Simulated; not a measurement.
A plane-wave DFT run (scalar-relativistic PAW potentials unless the input names others): input and command.

```yaml
crystal:
  lattice:
    - [3.0202875472, 0.0, 0.029138667]
    - [0.0, 11.7172019173, 0.0]
    - [-1.288426076, 0.0, 4.840452783]
  atoms:
    - { symbol: Al, position: [0.5734771123, 0.841289013, 0.1588660088] }
    - { symbol: Al, position: [0.8367006258, 0.5807868731, 0.1686041247] }
    - { symbol: Al, position: [0.1632993742, 0.0807868731, 0.3313958753] }
    - { symbol: Al, position: [0.4265228877, 0.341289013, 0.3411339912] }
    - { symbol: Al, position: [0.5734771123, 0.658710987, 0.6588660088] }
    - { symbol: Al, position: [0.8367006258, 0.9192131269, 0.6686041247] }
    - { symbol: Al, position: [0.1632993742, 0.4192131269, 0.8313958753] }
    - { symbol: Al, position: [0.4265228877, 0.158710987, 0.8411339912] }
    - { symbol: O, position: [0.0719551152, 0.8701490078, 0.0245645635] }
    - { symbol: O, position: [0.591905622, 0.7069344756, 0.0189571168] }
    - { symbol: O, position: [0.6542813093, 0.9882270917, 0.2932842679] }
    - { symbol: O, position: [0.3457186907, 0.4882270917, 0.2067157321] }
    - { symbol: O, position: [0.9280448848, 0.3701490078, 0.4754354365] }
    - { symbol: O, position: [0.408094378, 0.2069344756, 0.4810428832] }
    - { symbol: O, position: [0.591905622, 0.7930655244, 0.5189571168] }
    - { symbol: O, position: [0.0719551152, 0.6298509922, 0.5245645635] }
    - { symbol: O, position: [0.6542813093, 0.5117729083, 0.7932842679] }
    - { symbol: O, position: [0.3457186907, 0.0117729083, 0.7067157321] }
    - { symbol: O, position: [0.408094378, 0.2930655244, 0.9810428832] }
    - { symbol: O, position: [0.9280448848, 0.1298509922, 0.9754354365] }
basis:
  ecutwfc: "400 eV"
kpoints:
  mp_grid: { grid: [8, 2, 6] }
hamiltonian:
  xc: pbe
scf:
  occupations: { method: gaussian, width: 0.02 }
output:
  forces: true
  eigenvalues: true
  stress: true
accuracy: medium
```

```bash
dft run input.yaml --threads 4 --pin off --max-ram 7168MiB --backend cpu --events-out ev --progress --plain --runs-dir out
```

Abridged log:
```
Warning: basis.ecutwfc = 400 eV is below the records' recommended 420 eV, and the density's cutoff is lower with it unless basis.ecutrho_ratio is high enough to keep the records' density cutoff: compare with a run at a higher cutoff
Basis set: ecut = 400 eV, 3099 PW (Γ), exchange–correlation on 40×160×72 points (8 copies of the dense FFT grid, shifted against one another)
Bands: 68, of which v1, the nominal top of the filled ones, is band 48 counted from 1 (47 counted from 0)
Symmetry: 4 space group operations
k-points: 52 of 96
SCF iter   1: F=—  HF=-11130.426360 eV  |F-HF|=—  |Δ(HF+E_count)|=         —  Δρ=3.56e-3  dr2=1.77e-2  ethr=1.77e-3  ⟨swp⟩=6.8  Hψ=16967  notcnv=0  defer=225
SCF iter   2: F=—  HF=-11130.424796 eV  |F-HF|=—  |Δ(HF+E_count)|=   1.56e-3  Δρ=1.74e-3  dr2=4.39e-3  ethr=1.85e-5  ⟨swp⟩=2.3  Hψ=6128  notcnv=0  defer=752
SCF iter   3: F=—  HF=-11130.425281 eV  |F-HF|=—  |Δ(HF+E_count)|=   4.84e-4  Δρ=3.50e-4  dr2=2.88e-4  ethr=4.57e-6  ⟨swp⟩=2.5  Hψ=4968  notcnv=0  defer=128
automatic band count: iteration 3 solves 56 bands in place of 68: the levels show a gap, and the empty bands left out lie too high to hold charge; the band table lists the bands solved (type scf.n_extra_bands for more)
SCF iter   4: F=—  HF=-11130.425242 eV  |F-HF|=—  |Δ(HF+E_count)|=   3.85e-5  Δρ=9.60e-5  dr2=1.33e-5  ethr=3.00e-7  ⟨swp⟩=2.1  Hψ=4546  notcnv=0  defer=128
SCF iter   5: F=—  HF=-11130.425395 eV  |F-HF|=—  |Δ(HF+E_count)|=   1.53e-4  Δρ=3.05e-5  dr2=9.76e-7  ethr=1.38e-8  ⟨swp⟩=2.0  Hψ=5023  notcnv=0  defer=128
SCF iter   6: F=-11130.425396 eV  HF=-11130.425396 eV  |F-HF|=1.62e-8  |Δ(HF+E_count)|=   3.72e-7  Δρ=5.28e-6  dr2=3.18e-8  ethr=1.04e-10  ⟨swp⟩=9.1  Hψ=12665  notcnv=0
SCF 1 converged in 6 iterations: F = -11130.425396 eV  dr2 = 3.18e-8
SCF converged after 6 iterations
Free energy (F): -11130.425396 eV
Harris-Foulkes:  -11130.425396 eV  (|F-HF|=1.62e-8)
Internal energy: -11130.425396 eV  (E = F + TS)
E sigma→0 (E₀):  -11130.425396 eV
Fermi energy:    10.496768 eV
--- Forces (eV/Å), atoms counted from 1 ---
  atom   1  Al     5.98251792    -1.35044622     3.39677647
  atom   2  Al     0.03321413    -1.79321864     1.47234523
  atom   3  Al    -0.03321413    -1.79321864    -1.47234523
  atom   4  Al    -5.98251792    -1.35044622    -3.39677647
  atom   5  Al     5.98251792     1.35044622     3.39677647
  atom   6  Al     0.03321413     1.79321864     1.47234523
  atom   7  Al    -0.03321413     1.79321864    -1.47234523
  atom   8  Al    -5.98251792     1.35044622    -3.39677647
  atom   9  O     -7.28689135     2.00620112    -4.76256294
  atom  10  O      0.10186656    -3.05267294    -1.15149770
  atom  11  O      0.44356530     1.55290177     1.71977338
  atom  12  O     -0.44356530     1.55290177    -1.71977338
  atom  13  O      7.28689135     2.00620112     4.76256294
  atom  14  O     -0.10186656    -3.05267294     1.15149770
  atom  15  O      0.10186656     3.05267294    -1.15149770
  atom  16  O     -7.28689135    -2.00620112    -4.76256294
  atom  17  O      0.44356530    -1.55290177     1.71977338
  atom  18  O     -0.44356530    -1.55290177    -1.71977338
  atom  19  O     -0.10186656     3.05267294     1.15149770
  atom  20  O      7.28689135    -2.00620112     4.76256294
--- Stress (GPa, compression-positive) ---
       53.165906       0.000000      15.411865
        0.000000      33.435246       0.000000
       15.411856       0.000000      31.040213
  P = ⅓ Tr σ = 39.2138 GPa (392.138 kbar)
```

Apart from outputs and empty bands, the input differs from a reference run on usual settings in basis.ecutwfc: 420 → "400 eV"; accuracy: not typed → "medium". The reference, at the same geometry (not necessarily relaxed), gave pressure 39.26 GPa, largest force 8.934 eV/Å, gap on the mesh 4.58 eV. This run converged in 6 SCF iterations (reference: 6) with an energy at zero smearing 5.04 meV/atom above the reference's, pressure 39.21 GPa, largest force 8.933 eV/Å, gap on the mesh 4.58 eV. Its cutoff is looser than usual, and the result moved.

The run took 5.9 s on 4 threads of Arm Neoverse V2 (shared host), peak memory 0.79 GiB.